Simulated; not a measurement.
The system is TiSe.

```xyz
4
Lattice="3.5590 0.0000 0.0000 -1.7795 3.0822 0.0000 0.0000 0.0000 6.2200" Properties=species:S:1:pos:R:3 pbc="T T T"
Se    1.7795    1.0274    4.6650
Se    0.0000    2.0548    1.5550
Ti    0.0000    0.0000    3.1100
Ti    0.0000    0.0000    0.0000
```

| Property | Result |
| --- | --- |
| Program | unnamed code |
| Task | relaxation of cell and atoms |
| Functional | PBE |
| Potentials or basis | built-in PAW |
| Cutoff | 420 eV (not typed: the program's choice for these potentials) |
| k mesh | 9 × 9 × 5 |
| Occupations | fermi-dirac, width 0.05 eV |
| Spin | no spin polarisation |

At the start: volume 17.06 Å³/atom.

Problem. How do energy, volume and symmetry change on relaxing?

Solution. It ends after 8 steps and the volume is 17.25 Å³/atom (+1.1 %); space group P6_3/mmc (No. 194, to 0.05 Å).

Step by step:
```tsv
step	energy change (eV)	largest force (eV/Å)	volume (Å³)
1	0.0000	0.0000	68.23
2	-0.1634	0.0000	70.28
3	-0.2400	0.0000	69.12
4	-0.2402	0.0000	69.03
5	-0.2403	0.0000	68.99
6	-0.2415	0.0000	68.99
7	-0.2415	0.0000	69.01
8	-0.2415	0.0000	69.01
```

Final structure:
```
CELL_PARAMETERS angstrom
3.41966 0.00000 0.00000
-1.70983 2.96151 0.00000
0.00000 0.00000 6.81425
ATOMIC_POSITIONS crystal
Se 0.66667 0.33333 0.75000
Se 0.33333 0.66667 0.25000
Ti 0.00000 0.00000 0.50000
Ti 0.00000 0.00000 0.00000
```

Caveat: the plane-wave basis is chosen anew once the cell has moved, so the energies of steps on either side of that aren't comparable.

Timing: a run of the PBE cell relaxation behind this (4 atoms in its input) needed 27 s of wall time on one thread of Intel Xeon at 2.3 GHz, with a peak memory of 0.42 GiB. The command was `dft run input.yaml --threads 1 --pin off --max-ram 3584MiB --backend cpu --events-out ev --progress --plain --runs-dir out`. The host was shared with other jobs. The program was a development build.
